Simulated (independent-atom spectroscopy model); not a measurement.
# Neutron scattering length density of Ag₂GeS₃

Material: Ag₂GeS₃, density 4.824 g/cm³ (from a cell in the Crystallography Open Database). Calculated from tabulated bound coherent scattering lengths (real part) and cross sections, with absorption scaled as 1/v; nuclear scattering only.

Input settings:

```yaml
task: "neutron"
elements: ["Ag", "Ge", "S"]
counts: [2, 1, 3]
density: 4.824   # g/cm^3
wavelength: 4.75   # A
hydrogen: "none present"
```

Wavelength 4.75 Å.

```
Scattering length density                                : 2.16 × 10⁻⁶ Å⁻²
Critical q                                               : 0.0104 Å⁻¹
Absorption coefficient                                   : 2.60 cm⁻¹
Incoherent coefficient                                   : 0.0103 cm⁻¹
N × coherent cross section (no crystal structure)        : 0.153 cm⁻¹
1/e length, absorption and incoherent                    : 3.83 mm
X-ray scattering length density at Cu Kα (rₑNΣf₁, Henke) : 37.1 × 10⁻⁶ Å⁻²
```
